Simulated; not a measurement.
Input and command of a plane-wave DFT calculation:

```yaml
crystal:
  lattice:
    - [2.912724195, 0.0, 0.0]
    - [0.0, 2.912724195, 0.0]
    - [0.0, 0.0, 12.3576421799]
  atoms:
    - { symbol: Al, position: [0.0, 0.0, 0.0] }
    - { symbol: Al, position: [0.5, 0.5, 0.1666666667] }
    - { symbol: Au, position: [0.0, 0.0, 0.3333333333] }
    - { symbol: Au, position: [0.5, 0.5, 0.5] }
    - { symbol: Au, position: [0.0, 0.0, 0.6666666667] }
    - { symbol: Au, position: [0.5, 0.5, 0.8333333333] }
basis:
  ecutwfc: 420
kpoints:
  mp_grid: { grid: [12, 12, 4] }
hamiltonian:
  xc: pbe
scf:
  occupations: { method: gaussian, width: 0.1 }
output:
  forces: true
  stress: true
  eigenvalues: true
  populations: true
relax:
  adjacent_minimum: "off"
  f_tol: 0.01
  max_steps: 45
  cell: { stress_tol: 0.05 }
```

```bash
dft run input.yaml --threads 2 --pin off --max-ram 5120MiB --backend cpu --events-out ev --progress --plain --runs-dir out
```

Processor: Intel(R) Xeon(R) 6975P-C (Granite Rapids), 2 threads, on a host shared with other jobs.

Problem. How long does it run, and how much memory does it take?

Solution. About 40 s on 2 threads of Intel(R) Xeon(R) 6975P-C (Granite Rapids) (shared host), peak memory 0.67 GiB. It solves 50 bands at 84 k points (the mesh reduced by the symmetry that the task leaves, which can be less than the crystal's) with about 1981 plane waves (on the last cell), in 45 SCF iterations over 7 ionic steps.
